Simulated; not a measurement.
## AlCl3 with hydrogen replacing Cl — gradients around a point defect

Defect: hydrogen replacing Cl, neutral cell, 32 atoms; a supercell of AlCl3 (space group C2/m) built from a structure deposited in the COD, with the ions relaxed around the defect (PBE).

```yaml
crystal:
  lattice:
    - [-1.92533, 10.23400, 5.83875]
    - [-1.92533, -10.23400, 5.83875]
    - [7.83933, 0.00000, -5.83875]
  atoms:
    - { symbol: Al, position: [0.08087, 0.41614, 0.50405] }
    - { symbol: Al, position: [0.58304, 0.91986, 0.50308] }
    - { symbol: Al, position: [0.60535, 0.42796, 0.02662] }
    - { symbol: Al, position: [0.07102, 0.90729, 0.98609] }
    - { symbol: Al, position: [0.41237, 0.08317, 0.49859] }
    - { symbol: Al, position: [0.90283, 0.57577, 0.47392] }
    - { symbol: Al, position: [0.91555, 0.08546, 0.00274] }
    - { symbol: Al, position: [0.41848, 0.58059, 0.00699] }
    - { symbol: H, position: [0.66424, 0.45443, 0.24833] }
    - { symbol: Cl, position: [0.09168, 0.91453, 0.23995] }
    - { symbol: Cl, position: [0.09642, 0.41505, 0.74852] }
    - { symbol: Cl, position: [0.60044, 0.92858, 0.75419] }
    - { symbol: Cl, position: [0.57129, 0.39728, 0.75129] }
    - { symbol: Cl, position: [0.06566, 0.89305, 0.73604] }
    - { symbol: Cl, position: [0.08399, 0.40536, 0.26212] }
    - { symbol: Cl, position: [0.57657, 0.89664, 0.25069] }
    - { symbol: Cl, position: [0.39770, 0.57145, 0.75481] }
    - { symbol: Cl, position: [0.90141, 0.08419, 0.75729] }
    - { symbol: Cl, position: [0.92108, 0.58932, 0.25340] }
    - { symbol: Cl, position: [0.38699, 0.06717, 0.23722] }
    - { symbol: Cl, position: [0.42390, 0.60357, 0.25832] }
    - { symbol: Cl, position: [0.91778, 0.09800, 0.24832] }
    - { symbol: Cl, position: [0.88733, 0.58073, 0.70800] }
    - { symbol: Cl, position: [0.43043, 0.10544, 0.76087] }
    - { symbol: Cl, position: [0.21864, 0.21831, 0.21142] }
    - { symbol: Cl, position: [0.73099, 0.72649, 0.23218] }
    - { symbol: Cl, position: [0.71964, 0.22421, 0.71126] }
    - { symbol: Cl, position: [0.21576, 0.71850, 0.71804] }
    - { symbol: Cl, position: [0.76909, 0.77565, 0.77861] }
    - { symbol: Cl, position: [0.29566, 0.28463, 0.82056] }
    - { symbol: Cl, position: [0.27533, 0.77782, 0.28351] }
    - { symbol: Cl, position: [0.76848, 0.27336, 0.27300] }
```

Atom numbers follow the list; atoms alike are taken as one site, whose name carries the number of the first.

The defect sits at fractional position (0.6642, 0.4544, 0.2483).

All values are calculated (DFT, PBE, plane waves and PAW, scalar-relativistic, 420 eV cutoff, Γ-centred 3×3×3 k-points, Fermi–Dirac smearing 0.01 eV), not measured.

Conventions: |V_zz| ≥ |V_yy| ≥ |V_xx|, η = (V_xx − V_yy)/V_zz, C_Q = eQV_zz/h.

Moments used: Q(2H) = 2.858 mb; Q(27Al) = 146.6 mb; Q(35Cl) = -81.12 mb.

(1) What gradients do the nuclei at and around the defect feel?

## Answers

(1) The run is not spin-polarised.

```tsv
site	atoms alike	distance (Å)	V_zz (10²¹ V/m²)	η	C_Q (MHz)
H	1	0.00	0.74	0.52	0.051
Al6	1	1.79	-0.38	0.62	-1.35
Al3	1	1.79	-0.32	0.91	-1.13
Cl19	1	2.68	-11.28	0.34	22.1
Cl24	1	3.00	-12.62	0.71	24.8
Cl32	1	3.00	-12.65	0.68	24.8
Cl14	1	3.04	-11.72	0.77	23.0
Cl26	1	3.05	-11.91	0.74	23.4
Cl30	1	3.15	-11.93	0.73	23.4
Cl23	1	3.16	-11.90	0.74	23.3
Cl21	1	4.04	-12.02	0.56	23.6
Cl29	1	4.05	-12.11	0.53	23.7
Al2	1	5.78	-0.036	0.13	-0.128
Cl22	1	6.27	-12.25	0.57	24.0
```

The nearest sites are listed, then the nearest (where missing) and the farthest of each element: 14 of 32 sites, with |V_zz| up to 12.54 on the others.

In the pure host the sites of Al and Cl aren't cubic and carry a gradient already, which isn't given here, so their values aren't the defect's effect alone.

The impurity has 2 Al at 1.79 Å, angle 117°. It stands 0.7 Å off the host's site.

The defect repeats with the cell of 32 atoms, so it feels its images. Cl22 lies about as near to a second image as to the first, so V_zz and η there (zeros too) aren't those beside a lone defect. Where η is near 1 the sign of V_zz means little.

Run time: the run behind this (32 atoms in its input) took 6.4 min on one thread of Intel Xeon 6975P-C (Granite Rapids). Command: `dft run input.yaml --threads 1 --pin off --max-ram 3072MiB --backend cpu --events-out ev --progress --plain --runs-dir out`. The machine was shared, and the program was a development build.
